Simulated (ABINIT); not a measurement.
The system is Al2O3.

```
Al O
1.0
     1.50084    0.86651    5.76671
    -1.50084    0.86651    5.76671
     0.00000   -1.73302    5.76671
Al O
2 3
Cartesian
  0.0000 0.0000 5.3066
  0.0000 0.0000 13.9623
  0.0000 0.0000 3.3475
  0.0000 0.0000 7.2293
  0.0000 0.0000 16.8128
```

Measurements of this composition are mostly on another form, of space group No. 167.

```yaml
Program: ABINIT 10.8.3 (patched build)
Task: single point
Functional: PBE
Potentials_or_basis: JTH PAW PBE v2.0
Cutoff: 626 eV
k_mesh: 10 × 10 × 10
Occupations: fermi-dirac, width 0.05 eV
Spin: no spin polarisation
```

On this cell: pressure 7.9 GPa; largest force 0.078 eV/Å; band gap on the k mesh 4.29 eV, direct.

The same run follows on a disturbed copy (atoms moved at random, drawn with an rms of 0.05 Å):

```xyz
5
Lattice="1.5008 0.8665 5.7667 -1.5008 0.8665 5.7667 0.0000 -1.7330 5.7667" Properties=species:S:1:pos:R:3 pbc="T T T"
Al    0.0161   -0.0007    5.2721
Al    0.0273   -0.0181   13.9652
O    -0.0131   -0.0015    3.3108
O     0.0138    0.0034    7.2551
O     0.0135   -0.0381   16.8268
```

Problem. What does the disturbed cell give?

Solution. The energy moves by +14.7 meV/atom; pressure 8.9 GPa; largest force 1.270 eV/Å; band gap on the k mesh 4.22 eV, direct.

Forces on the atoms (eV/Å):
```
Al  -0.120 -0.928  0.450
Al  -0.279  0.197 -0.645
O    0.367 -0.140  1.208
O   -0.008 -0.184 -0.729
O    0.040  1.054 -0.285
```

Stress tensor (GPa, compression positive):
```
13.90 -0.03  0.52
-0.03  6.53  0.11
 0.52  0.11  6.24
```

Caveats: the atomic spheres overlap.

A k mesh can miss the band edges.

Timing: of two timed runs behind this (PBE single point; inputs of 5 atoms), the shorter took 4.8 min of wall time and the longer 21 min, on one thread of Arm Neoverse V2. Launch command: `abinit run.abi > log 2>&1`. The hosts were shared with other jobs.
